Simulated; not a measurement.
## Property card for RbVF3

Computed with an electronic-structure code, DFT PBE+U, scalar-relativistic, plane waves, PAW.

Settings: cutoff 420 eV, Γ-centred mesh 6×6×6 on the computed 5-atom cell, Gaussian smearing of 0.02 eV; U_eff V 3.25 eV on the d shells (Löwdin-orthogonalised atomic orbitals); collinear spin from starting moments 0 2.54 0 0 0 μB.

The structure is relaxed at this level of theory with its symmetry kept. Whether it is the stable form of this composition wasn't checked.

Symmetry: Pm-3m, No. 221, cubic system. Conventional cell: a = 4.270 Å, b = 4.270 Å, c = 4.270 Å, α = 90.00°, β = 90.00°, γ = 90.00°. Around Rb (site symmetry m-3m) lie 12 F at 3.02 Å. V (site symmetry m-3m) has 6 F at 2.14 Å as nearest neighbours. F (site symmetry 4/mmm) is surrounded by 2 V at 2.14 Å.

```
Volume per atom                                                                                                                             : 105.1 bohr³
Kohn–Sham band gap                                                                                                                          : 2.78 eV, indirect from R to Γ
Löwdin character of the top 1 eV of the valence band                                                                                        : V 3d 87 %, F 2p 13 %
Löwdin character of the lowest 1 eV of the conduction band                                                                                  : V 3d 78 %, Rb 5s 7 %
Electron masses at the edge by Cartesian direction of the standard setting (m_e; degenerate bands sorted by energy; no spin-orbit coupling) : x: 0.48; y: 0.48; z: 0.48
Hole masses at the edge by Cartesian direction of the standard setting (m_e; degenerate bands sorted by energy; no spin-orbit coupling)     : x: 27, 1.7, 1.7; y: 27, 1.7, 1.7; z: 27, 1.7, 1.7
Bulk modulus                                                                                                                                : 63 GPa
Its pressure derivative                                                                                                                     : 4.7
Bader charges (e)                                                                                                                           : Rb (1 in the cell) 0.89, V (1 in the cell) 1.61, F (3 in the cell) -0.83
Total moment                                                                                                                                : 3.00 μB per cell
Site moments (μB; atoms counted from 1 over the whole cell)                                                                                 : V (atom 2) 2.31
```

The state reached may not be the lowest one.

Only this magnetic start was tried.

Symmetry holds off the tilts and polar distortions that many cubic perovskites undergo.

Cost: 11 runs of about 2.8 core-minutes in all, on Intel Xeon (Ice Lake) (shared hosts).